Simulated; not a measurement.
# AlP (F-43m): reference runs

Reference runs on AlP: the cell as given and a disturbed copy.

All numbers are computed with an electronic-structure code; they aren't measurements. Logs are shortened: lines on timing, memory, paths and dates and some standing lists are left out, and cuts for length are marked.

**Measured values to compare with.**

From a printed reference work, data compilation, for a bulk crystal of AlP at 4.2 K: band gap 2.505 eV (indirect).

How close the calculation comes is told below.

### Step 1. The crystal as given

The structure is cubic, space group F-43m (No. 216). Conventional cell: a = 5.451 Å, b = 5.451 Å, c = 5.451 Å, α = 90.00°, β = 90.00°, γ = 90.00°. P (site symmetry -43m) is surrounded by 4 Al at 2.36 Å. Al (site symmetry -43m) has 4 P at 2.36 Å as nearest neighbours.

### Step 2. Single point, PBE

The input, input.yaml:

```yaml
crystal:
  lattice:
    - [0.0, 2.7255, 2.7255]
    - [2.7255, 0.0, 2.7255]
    - [2.7255, 2.7255, 0.0]
  atoms:
    - { symbol: P, position: [0.75, 0.75, 0.75] }
    - { symbol: Al, position: [0.0, 0.0, 0.0] }
hamiltonian:
  xc: pbe
  pseudopotentials: { kind: paw }
kpoints:
  mp_grid: { grid: [8, 8, 8] }
scf:
  occupations: { method: fermi_dirac, width: 0.05 }
output:
  forces: true
  stress: true
  eigenvalues: true
```

Potentials or basis: built-in PAW.

On the command line:

```bash
$ dft run input.yaml --threads 1 --pin off --max-ram 2560MiB --backend cpu --events-out ev --progress --plain --runs-dir out
```

What it wrote:

```text
Warning: RAYON_NUM_THREADS=1 ignored (pool sized by the plan → 1); use --threads N
Engine: dft, aarch64-unknown-linux-gnu
Pseudopotentials: kind: paw
Pseudopotential: P, paw, valence charge 5, recommended cutoff 420 eV (normal), P.paw
Pseudopotential: Al, paw, valence charge 3, recommended cutoff 420 eV (normal), Al.paw
Functional definition: PBE
  parameter kappa = 0.804
  parameter beta = 0.06672455060314922
  exchange = pbe_x(kappa = kappa, mu = beta*pi^2/3)
  correlation = pbe_c(beta = beta)
Crystal: 2 atoms, lattice volume = 40.492 Å³
Basis set: ecut = 420 eV, 749 PW (Γ), exchange–correlation on 54×54×54 points (8 copies of the dense FFT grid, shifted against one another)
Bands: 8, of which v1, the nominal top of the filled ones, is band 4 counted from 1 (3 counted from 0)
Symmetry: 24 space group operations
Space group: F-43m (ITA 216), of the structure as read, at distance tolerance 3.4e-5 Å
k-points: 29 of 512 (time reversal used)
Non-local potential: P, projectors of the file, l = 0: 2, l = 1: 2, l = 2: 2
Non-local potential: Al, projectors of the file, l = 0: 2, l = 1: 2, l = 2: 1
PAW form: soft (Blöchl's): semilocal exchange-correlation on the pseudo side does not see the compensation charge
PAW one-centre angular grid: P, 110 points (default); XC on 64 Gauss nodes
PAW one-centre angular grid: Al, 110 points (default); XC on 64 Gauss nodes
Initial density: superposition of atomic densities (neutral atoms: chi_scale 0, normalization atom), corrected by the library's trained network
Initial wavefunctions: pseudopotential atomic-orbital guess
Functional: x = pbe(κ = 0.804, μ = 0.2195149727645171), c = pbe(β = 0.06672455060314922)
SCF iter   1: F=—  HF=-1294.432667 eV  |F-HF|=—  |Δ(HF+E_count)|=         —  Δρ=1.22e-3  dr2=9.73e-4  ethr=1.77e-3  ⟨swp⟩=6.3  Hψ=2192  notcnv=0
preconditioner: auto → none  [insulator: Δε(μ)=1.557 eV  Ē_g=9.995 eV  σ=0.050 eV  W_gap=1.00  n_scr=8 (ndim 8)  ℏωp=16.5 eV  f_vac=0.000  D(μ)=0.00/eV (n_scr^D=0)  ε∞_Penn≈3.7]
SCF iter   2: F=—  HF=-1294.432577 eV  |F-HF|=—  |Δ(HF+E_count)|=   8.95e-5  Δρ=3.68e-4  dr2=4.13e-5  ethr=1.22e-5  ⟨swp⟩=2.2  Hψ=592  notcnv=0
SCF iter   3: F=—  HF=-1294.432639 eV  |F-HF|=—  |Δ(HF+E_count)|=   6.11e-5  Δρ=1.51e-4  dr2=5.74e-6  ethr=5.16e-7  ⟨swp⟩=2.2  Hψ=346  notcnv=0
SCF iter   4: F=—  HF=-1294.432648 eV  |F-HF|=—  |Δ(HF+E_count)|=   9.91e-6  Δρ=1.56e-5  dr2=1.53e-7  ethr=7.18e-8  ⟨swp⟩=2.5  Hψ=349  notcnv=0
iter 5 did not close the SCF: its close was put off for the readings that it lacked (scf_convergence_deferred on its scf_iter line)
SCF iter   5: F=-1294.432648 eV  HF=-1294.432648 eV  |F-HF|=6.53e-10  |Δ(HF+E_count)|=   4.64e-8  Δρ=2.99e-6  dr2=4.48e-9  ethr=1.92e-9  ⟨swp⟩=2.3  Hψ=361  notcnv=0
SCF iter   6: F=-1294.432648 eV  HF=-1294.432648 eV  |F-HF|=3.26e-10  |Δ(HF+E_count)|=   1.10e-9  Δρ=1.06e-6  dr2=6.45e-10  ethr=5.60e-11  ⟨swp⟩=3.1  Hψ=1268  notcnv=0
SCF 1 converged in 6 iterations: F = -1294.432648 eV  dr2 = 6.45e-10
SCF converged after 6 iterations
Free energy (F): -1294.432648 eV
Harris-Foulkes:  -1294.432648 eV  (|F-HF|=3.26e-10)
Internal energy: -1294.432648 eV  (E = F + TS)
E sigma→0 (E₀):  -1294.432648 eV
Fermi energy:    5.888546 eV
--- Per-component energies (eV) ---
  E_band       = 5.127046
  E_kinetic    = 94.104340
  E_local      = -81.848335  (includes V_loc(G=0)·N_el)
  E_nonlocal   = 44.715025
  E_hartree    = 24.890803
  E_xc         = -101.670177
  E_vxc        = -90.229186  (∫ρ·V_xc dr)
  E_paw        = -1036.950390  (= ΣΔE_a)
  E_vpaw       = -11.396275  (= ΣTr[D̂ρ^β])
  E_aug_tail   = 0.000001  (compensation charges beyond the density's cutoff)
  E_ewald      = -237.673915
  E_smearing   = -0.000000  (= −TS)
  E_closure    = 0.000000  (closes the sum)
  Σ components = -1294.432648   (vs F -1294.432648, Δ=0.00e0)
--- Forces (eV/Å), atoms counted from 1 ---
  atom   1  P      0.00000000    -0.00000000    -0.00000000
  atom   2  Al    -0.00000000     0.00000000     0.00000000
  max |Σ_I F_I| component: 1.85e-17 eV/Å
--- Stress (GPa, compression-positive) ---
        2.742450       0.000000      -0.000000
       -0.000000       2.742450       0.000000
       -0.000000       0.000000       2.742450
  P = ⅓ Tr σ = 2.7425 GPa (27.425 kbar)
--- Band table (eV; the first three rows and the last of 29) ---
  k-point 0: bands = ["-6.4356", "5.0926", "5.0926", "5.0926", "8.4427", "9.6630", "9.6630", "9.6630"]
  k-point 1: bands = ["-6.2623", "3.8700", "4.9442", "4.9442", "8.8386", "9.9465", "9.9465", "10.2070"]
  k-point 2: bands = ["-5.7746", "1.9138", "4.6496", "4.6496", "8.4444", "10.2485", "10.2485", "12.0605"]
  k-point 28: bands = ["-4.0281", "0.1666", "1.9069", "2.2687", "9.4127", "11.0563", "11.2315", "11.4896"]
```

Run time: 1.1 s. Hardware: 1 thread of Arm Neoverse V2, shared host; peak memory 0.27 GiB.

What came out:

```
Free energy            : -1294.4326 eV
Pressure               : 2.7 GPa
Band gap on the k mesh : 1.57 eV, indirect (least direct gap 3.35 eV)
```

### Step 3. Single point, PBE (atoms moved at random, drawn with an rms of 0.05 Å)

Changes to input.yaml since step 2:

```diff
@@ -6,4 +6,4 @@
   atoms:
-    - { symbol: P, position: [0.75, 0.75, 0.75] }
-    - { symbol: Al, position: [0.0, 0.0, 0.0] }
+    - { symbol: P, position: [0.76755, 0.748622, 0.730921] }
+    - { symbol: Al, position: [0.003879, -0.008762, -0.00151] }
 hamiltonian:
```

Potentials or basis: built-in PAW.

On the command line:

```bash
$ dft run input.yaml --threads 1 --pin off --max-ram 2560MiB --backend cpu --events-out ev --progress --plain --runs-dir out
```

What it wrote:

```text
Warning: RAYON_NUM_THREADS=1 ignored (pool sized by the plan → 1); use --threads N
[... 9 set-up lines as earlier in the session ...]
Crystal: 2 atoms, lattice volume = 40.492 Å³
Basis set: ecut = 420 eV, 749 PW (Γ), exchange–correlation on 54×54×54 points (8 copies of the dense FFT grid, shifted against one another)
Bands: 8, of which v1, the nominal top of the filled ones, is band 4 counted from 1 (3 counted from 0)
Symmetry: 1 space group operations
Space group: P1 (ITA 1), of the structure as read, at distance tolerance 3.4e-5 Å
k-points: 260 of 512 (time reversal used)
[... 8 set-up lines as earlier in the session ...]
SCF iter   1: F=—  HF=-1294.410437 eV  |F-HF|=—  |Δ(HF+E_count)|=         —  Δρ=1.22e-3  dr2=9.71e-4  ethr=1.77e-3  ⟨swp⟩=6.2  Hψ=19496  notcnv=0
preconditioner: auto → none  [insulator: Δε(μ)=1.379 eV  Ē_g=9.993 eV  σ=0.050 eV  W_gap=1.00  n_scr=8 (ndim 8)  ℏωp=16.5 eV  f_vac=0.000  D(μ)=0.00/eV (n_scr^D=0)  ε∞_Penn≈3.7]
SCF iter   2: F=—  HF=-1294.410321 eV  |F-HF|=—  |Δ(HF+E_count)|=   1.16e-4  Δρ=3.72e-4  dr2=4.22e-5  ethr=1.21e-5  ⟨swp⟩=2.2  Hψ=5326  notcnv=0
SCF iter   3: F=—  HF=-1294.410377 eV  |F-HF|=—  |Δ(HF+E_count)|=   5.56e-5  Δρ=1.53e-4  dr2=5.71e-6  ethr=5.28e-7  ⟨swp⟩=2.3  Hψ=3077  notcnv=0
SCF iter   4: F=—  HF=-1294.410386 eV  |F-HF|=—  |Δ(HF+E_count)|=   9.81e-6  Δρ=2.11e-5  dr2=3.04e-7  ethr=7.14e-8  ⟨swp⟩=2.4  Hψ=3133  notcnv=0
iter 5 did not close the SCF: its close was put off for the readings that it lacked (scf_convergence_deferred on its scf_iter line)
SCF iter   5: F=-1294.410386 eV  HF=-1294.410386 eV  |F-HF|=2.61e-9  |Δ(HF+E_count)|=   1.09e-7  Δρ=2.87e-6  dr2=2.23e-9  ethr=3.79e-9  ⟨swp⟩=2.4  Hψ=2986  notcnv=0
SCF iter   6: F=-1294.410386 eV  HF=-1294.410386 eV  |F-HF|=9.85e-11  |Δ(HF+E_count)|=   3.06e-9  Δρ=1.07e-6  dr2=5.59e-10  ethr=2.78e-11  ⟨swp⟩=3.2  Hψ=11804  notcnv=0
SCF 1 converged in 6 iterations: F = -1294.410386 eV  dr2 = 5.59e-10
SCF converged after 6 iterations
Free energy (F): -1294.410386 eV
Harris-Foulkes:  -1294.410386 eV  (|F-HF|=9.85e-11)
Internal energy: -1294.410386 eV  (E = F + TS)
E sigma→0 (E₀):  -1294.410386 eV
Entropy (-TS):   -0.000000 eV (-0.000 meV/atom)
Fermi energy:    5.935427 eV
--- Per-component energies (eV) ---
  E_band       = 5.117605
  E_kinetic    = 94.129973
  E_local      = -81.924553  (includes V_loc(G=0)·N_el)
  E_nonlocal   = 44.734520
  E_hartree    = 24.906797
  E_xc         = -101.675372
  E_vxc        = -90.234936  (∫ρ·V_xc dr)
  E_paw        = -1036.955760  (= ΣΔE_a)
  E_vpaw       = -11.400883  (= ΣTr[D̂ρ^β])
  E_aug_tail   = 0.000001  (compensation charges beyond the density's cutoff)
  E_ewald      = -237.625993
  E_smearing   = -0.000000  (= −TS)
  E_closure    = -0.000000  (closes the sum)
  Σ components = -1294.410386   (vs F -1294.410386, Δ=0.00e0)
--- Forces (eV/Å), atoms counted from 1 ---
  atom   1  P      0.30981092     0.16238107    -0.60552505
  atom   2  Al    -0.30981256    -0.16238207     0.60552834
  max |Σ_I F_I| component: 3.29e-6 eV/Å
--- Stress (GPa, compression-positive) ---
        2.930625       2.058496      -0.514869
        2.058494       2.968439      -1.038837
       -0.514871      -1.038842       2.787391
  P = ⅓ Tr σ = 2.8955 GPa (28.955 kbar)
--- Band table (eV; the first three rows and the last of 260) ---
  k-point 0: bands = ["-6.4384", "4.8979", "5.1182", "5.2541", "8.4379", "9.6082", "9.6459", "9.7413"]
  k-point 1: bands = ["-6.2630", "3.7256", "4.9522", "5.0934", "8.8647", "9.9103", "9.9726", "10.2079"]
  k-point 2: bands = ["-5.7678", "1.7908", "4.6425", "4.7827", "8.4872", "10.2421", "10.3836", "12.0042"]
  k-point 259: bands = ["-4.7420", "-0.4802", "4.2029", "4.4774", "7.9296", "9.7574", "10.0908", "13.3771"]
```

Run time: 7.5 s. Hardware: 1 thread of Arm Neoverse V2, shared host; peak memory 0.39 GiB.

Results:

| Item | Value |
| --- | --- |
| Free energy | -1294.4104 eV |
| Pressure | 2.9 GPa |
| Largest force | 0.699 eV/Å |
| Band gap on the k mesh | 1.40 eV, indirect (least direct gap 3.18 eV) |

Forces on the atoms (eV/Å):
```
P    0.310  0.162 -0.606
Al  -0.310 -0.162  0.606
```

Levels at points of the mesh, in eV from the valence-band top:
```
              k point  band 2  band 3  band 4  band 5  band 6  band 7
   (0.00, 0.00, 0.00)   -0.36   -0.14    0.00    3.18    4.35    4.39
  (0.00, 0.00, -0.50)   -5.84   -0.95   -0.80    2.71    4.64    4.81
  (0.00, -0.50, 0.00)   -5.65   -1.08   -0.81    2.65    4.47    4.78
 (0.00, -0.50, -0.50)   -5.49   -2.31   -2.23    1.40    2.30   10.94
  (-0.50, 0.00, 0.00)   -5.60   -1.08   -0.86    2.64    4.48    4.73
 (-0.50, 0.00, -0.50)   -5.49   -2.28   -2.25    1.40    2.30   10.94
 (-0.50, -0.50, 0.00)   -5.48   -2.36   -2.19    1.40    2.32   10.92
(-0.50, -0.50, -0.50)   -5.73   -1.05   -0.78    2.68    4.50    4.84
```

A k mesh can miss the band edges.

### Step 4. How close it comes

Step 2. Against the measured gap of AlP, 2.505 eV (indirect; 4.2 K; a printed reference work, data compilation), the calculated 1.57 eV is off by -0.93 eV. The value is that of PBE on a finite k mesh, which can miss the band edges, without temperature or zero-point motion. Semilocal functionals fall short of measured gaps as a rule.
